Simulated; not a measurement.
A plane-wave DFT run (scalar-relativistic PAW potentials unless the input names others): input and command.

```yaml
crystal:
  lattice:
    - [4.1741188004, 0.0, 0.0]
    - [-2.0870594002, 3.6148929196, 0.0]
    - [0.0, 0.0, 6.793226258]
  atoms:
    - { symbol: Be, position: [0.8295710936, 0.6591421872, 0.25] }
    - { symbol: Be, position: [0.1704289064, 0.8295710936, 0.75] }
    - { symbol: Be, position: [0.3408578128, 0.1704289064, 0.25] }
    - { symbol: Be, position: [0.1704289064, 0.3408578128, 0.75] }
    - { symbol: Be, position: [0.8295710936, 0.1704289064, 0.25] }
    - { symbol: Be, position: [0.6591421872, 0.8295710936, 0.75] }
    - { symbol: Be, position: [0.0, 0.0, 0.0] }
    - { symbol: Be, position: [0.0, 0.0, 0.5] }
    - { symbol: Fe, position: [0.3333333333, 0.6666666667, 0.0615854787], spin: 2.18 }
    - { symbol: Fe, position: [0.6666666667, 0.3333333333, 0.5615854787], spin: 2.18 }
    - { symbol: Fe, position: [0.3333333333, 0.6666666667, 0.4384145213], spin: 2.18 }
    - { symbol: Fe, position: [0.6666666667, 0.3333333333, 0.9384145213], spin: 2.18 }
basis:
  ecutwfc: 420
kpoints:
  mp_grid: { grid: [12, 12, 6] }
hamiltonian:
  xc: pbe
scf:
  occupations: { method: gaussian, width: 0.1 }
  mixing: { algorithm: anderson, beta: 0.001, ndim: 1 }
  max_iter: 60
output:
  forces: true
  eigenvalues: true
  stress: true
magnetization:
  spin_polarized: true
```

```bash
dft run input.yaml --threads 1 --pin off --max-ram 2560MiB --backend cpu --events-out ev --progress --plain --runs-dir out
```

Abridged log:
```
Basis set: ecut = 420 eV, 1985 PW (Γ), exchange–correlation on 60×60×96 points (8 copies of the dense FFT grid, shifted against one another)
Bands: 57, of which v1, the nominal top of the filled ones, is band 40 counted from 1 (39 counted from 0)
Symmetry: 24 space group operations
k-points: 76 of 864
SCF iter   1: F=—  HF=-18672.733857 eV  |F-HF|=—  |Δ(HF+E_count)|=         —  Δρ=8.97e-2 (↑8.97e-2 ↓6.96e-2) dr2=2.51e1  dr2_m=2.85e-1  M=7.012 μB ∫|m|=7.816 μB  β_m=0.00  ethr=3.10e-3  ⟨swp⟩=7.3  Hψ=41084  notcnv=0  defer=133
Mixer restart at iter 1: flushing history
spin=Collinear: Kerker preconditioning applied to the charge; magnetization (m = ρ↑ − ρ↓) channel mixes plain (no charge-response kernel on spin).
SCF iter   2: F=—  HF=-18672.703566 eV  |F-HF|=—  |Δ(HF+E_count)|=   3.03e-2  Δρ=8.95e-2 (↑8.95e-2 ↓6.96e-2) dr2=2.50e1  dr2_m=2.81e-1  M=7.013 μB ∫|m|=7.819 μB  β_m=0.00  ethr=3.10e-3  ⟨swp⟩=1.0  Hψ=10032  notcnv=0  defer=131
SCF iter   3: F=—  HF=-18672.668692 eV  |F-HF|=—  |Δ(HF+E_count)|=   3.49e-2  Δρ=8.92e-2 (↑8.92e-2 ↓6.95e-2) dr2=2.49e1  dr2_m=2.77e-1  M=7.016 μB ∫|m|=7.823 μB  β_m=0.00  ethr=3.10e-3  ⟨swp⟩=1.0  Hψ=8664  notcnv=0  defer=132
SCF iter   4: F=—  HF=-18672.633937 eV  |F-HF|=—  |Δ(HF+E_count)|=   3.48e-2  Δρ=8.88e-2 (↑8.88e-2 ↓6.94e-2) dr2=2.48e1  dr2_m=2.73e-1  M=7.018 μB ∫|m|=7.827 μB  β_m=0.00  ethr=3.10e-3  ⟨swp⟩=1.0  Hψ=8664  notcnv=0  defer=133
SCF iter   5: F=—  HF=-18672.599346 eV  |F-HF|=—  |Δ(HF+E_count)|=   3.46e-2  Δρ=8.85e-2 (↑8.85e-2 ↓6.93e-2) dr2=2.47e1  dr2_m=2.70e-1  M=7.020 μB ∫|m|=7.830 μB  β_m=0.00  ethr=3.10e-3  ⟨swp⟩=1.0  Hψ=8664  notcnv=0  defer=134
SCF iter   6: F=—  HF=-18672.564920 eV  |F-HF|=—  |Δ(HF+E_count)|=   3.44e-2  Δρ=8.81e-2 (↑8.81e-2 ↓6.92e-2) dr2=2.45e1  dr2_m=2.66e-1  M=7.023 μB ∫|m|=7.834 μB  β_m=0.00  ethr=3.10e-3  ⟨swp⟩=1.0  Hψ=8664  notcnv=0  defer=134
SCF iter   7: F=—  HF=-18672.530657 eV  |F-HF|=—  |Δ(HF+E_count)|=   3.43e-2  Δρ=8.78e-2 (↑8.78e-2 ↓6.91e-2) dr2=2.44e1  dr2_m=2.62e-1  M=7.025 μB ∫|m|=7.838 μB  β_m=0.00  ethr=3.10e-3  ⟨swp⟩=1.0  Hψ=8664  notcnv=0  defer=134
SCF iter   8: F=—  HF=-18672.496558 eV  |F-HF|=—  |Δ(HF+E_count)|=   3.41e-2  Δρ=8.75e-2 (↑8.75e-2 ↓6.90e-2) dr2=2.43e1  dr2_m=2.58e-1  M=7.027 μB ∫|m|=7.842 μB  β_m=0.00  ethr=3.10e-3  ⟨swp⟩=1.0  Hψ=8664  notcnv=0  defer=134
   ...
SCF iter  53: F=—  HF=-18671.119527 eV  |F-HF|=—  |Δ(HF+E_count)|=   2.75e-2  Δρ=7.35e-2 (↑7.35e-2 ↓6.44e-2) dr2=1.95e1  dr2_m=1.38e-1  M=7.123 μB ∫|m|=8.007 μB  β_m=0.00  ethr=3.10e-3  ⟨swp⟩=1.0  Hψ=8718  notcnv=0  defer=1221
SCF iter  54: F=—  HF=-18671.092331 eV  |F-HF|=—  |Δ(HF+E_count)|=   2.72e-2  Δρ=7.32e-2 (↑7.32e-2 ↓6.43e-2) dr2=1.94e1  dr2_m=1.36e-1  M=7.125 μB ∫|m|=8.010 μB  β_m=0.00  ethr=3.10e-3  ⟨swp⟩=1.0  Hψ=8799  notcnv=0  defer=1222
SCF iter  55: F=—  HF=-18671.065175 eV  |F-HF|=—  |Δ(HF+E_count)|=   2.72e-2  Δρ=7.29e-2 (↑7.29e-2 ↓6.42e-2) dr2=1.93e1  dr2_m=1.34e-1  M=7.127 μB ∫|m|=8.013 μB  β_m=0.00  ethr=3.10e-3  ⟨swp⟩=1.0  Hψ=8772  notcnv=0  defer=1222
SCF iter  56: F=—  HF=-18671.038129 eV  |F-HF|=—  |Δ(HF+E_count)|=   2.70e-2  Δρ=7.27e-2 (↑7.27e-2 ↓6.41e-2) dr2=1.93e1  dr2_m=1.32e-1  M=7.129 μB ∫|m|=8.016 μB  β_m=0.00  ethr=3.10e-3  ⟨swp⟩=1.0  Hψ=8745  notcnv=0  defer=1222
SCF iter  57: F=—  HF=-18671.011268 eV  |F-HF|=—  |Δ(HF+E_count)|=   2.69e-2  Δρ=7.24e-2 (↑7.24e-2 ↓6.40e-2) dr2=1.92e1  dr2_m=1.31e-1  M=7.131 μB ∫|m|=8.020 μB  β_m=0.00  ethr=3.10e-3  ⟨swp⟩=1.0  Hψ=8772  notcnv=0  defer=1222
SCF iter  58: F=—  HF=-18670.988816 eV  |F-HF|=—  |Δ(HF+E_count)|=   2.25e-2  Δρ=7.21e-2 (↑7.21e-2 ↓6.40e-2) dr2=1.91e1  dr2_m=1.29e-1  M=7.134 μB ∫|m|=8.025 μB  β_m=0.00  ethr=3.10e-3  ⟨swp⟩=6.6  Hψ=37357  notcnv=0
SCF iter  59: F=—  HF=-18670.962163 eV  |F-HF|=—  |Δ(HF+E_count)|=   2.67e-2  Δρ=7.18e-2 (↑7.18e-2 ↓6.39e-2) dr2=1.90e1  dr2_m=1.27e-1  M=7.136 μB ∫|m|=8.029 μB  β_m=0.00  ethr=3.10e-3  ⟨swp⟩=3.0  Hψ=29912  notcnv=0
SCF iter  60: F=—  HF=-18670.935636 eV  |F-HF|=—  |Δ(HF+E_count)|=   2.65e-2  Δρ=7.16e-2 (↑7.16e-2 ↓6.38e-2) dr2=1.89e1  dr2_m=1.25e-1  M=7.138 μB ∫|m|=8.032 μB  β_m=0.00  ethr=3.10e-3  ⟨swp⟩=3.0  Hψ=29940  notcnv=0
```

Task: Find the fault.

Result: The fault is mixing far too weak (scf.mixing: not typed → {"algorithm": "anderson", "beta": 0.001, "ndim": 1}, the first being the value of the sound run). Setting it back cures it. The log, from which this was withheld above, says: «Error: did not converge after 60 iterations: dr2 = 1.89e1 (threshold 1.00e-7), under the density mixer `anderson`; raise `scf.max_iter`, which need not help a stalled SCF, or adjust the mixing (`scf.mixing`) or, under a smearing, its width (`scf.occupations.width`, in either direction: another width is another result); this SCF holds its density and magnetisation to the symmetry operations that it keeps …» The run stopped without converging. A reference run on usual settings, whose relaxation ended at this geometry, converged, and the end of its own relaxation has pressure 0.00 GPa, largest force 0.000 eV/Å, no gap on the mesh.

Time: 4.7 min on 1 thread of Intel(R) Xeon(R) Processor @ 2.70GHz, on a shared host, peak memory 0.82 GiB.